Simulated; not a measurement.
# TiHg, one cell by several methods

```
Ti Hg
1.0
     3.00900   -0.01504   -0.01504
    -0.01504    3.00900   -0.01504
    -0.02021   -0.02021    4.04100
Ti Hg
1 1
Direct
  0.50000 0.50000 0.50000
  0.00000 0.00000 0.00000
```

Atoms are numbered in the order listed.

The geometry is COD entry 1522697, unchecked; take it as a test cell. The listed cell was then made from it by scaling, straining or moving an atom.

Spin–orbit coupling is left out, though it moves levels of the heavy atoms by tenths of an eV or more.

Levels of theory: DFT, LDA, PAW with the program's default frozen-core files, scalar-relativistic; DFT, LDA, all-electron PAW with datasets made for the crystal, scalar-relativistic; DFT, LDA, all-electron LAPW, scalar-relativistic.

For PAW: a Γ-centred 14×14×10 k mesh, Fermi–Dirac smearing of 0.08 eV, cutoff 420 eV, no spin polarisation; the PAW files were made with PBE, and the program remakes their frozen cores for this functional. The crystal-made all-electron datasets (AE datasets) take a cutoff of 260 eV at this cell. LAPW targets a basis error of 1 meV/atom. The runs share mesh, smearing and spin set-up. Plane-wave (PAW) pressures include the program's estimate of the Pulay term.

Stress and pressure are positive in compression.

The change that made this cell: equal xy, yz and zx engineering shear strains of -1 %.

Spin–orbit coupling is left out, which moves gradients at and beside heavy atoms by some per cent and at worst by a factor of two.

In a metal, gradients converge slowly with the k mesh: the values move by tens of per cent from one mesh to another, at times in sign, so only the comparison on one mesh counts.

```tsv
quantity	PAW	AE datasets	LAPW
pressure (GPa)	-6.62	-6.61	-6.61
stress xx (GPa)	-6.85	-6.84	-6.84
stress zz (GPa)	-6.17	-6.16	-6.16
stress yz (GPa)	0.76	0.76	0.76
stress xz (GPa)	0.76	0.76	0.76
stress xy (GPa)	0.36	0.36	0.36
field gradient Vzz at Ti1 (10²¹ V/m²)	2.81	2.95	–
field gradient Vzz at Hg2 (10²¹ V/m²)	-20.22	-20.27	–
```

PAW's pressure differs from the LAPW value by about 0.01 GPa or less. Datasets made for the crystal and LAPW share parts of one code, so their agreement isn't an independent check.

Time and hardware: 3 timed runs behind this (inputs of 2 atoms) needed 21 s to 2.2 min of wall time each, on one thread of Arm Neoverse V1. Launch command: `dft run input.yaml --threads 1 --pin off --max-ram 3072MiB --backend cpu --events-out ev --progress --plain --runs-dir out`. The hosts were shared, so the times are rough. The program was a development build.
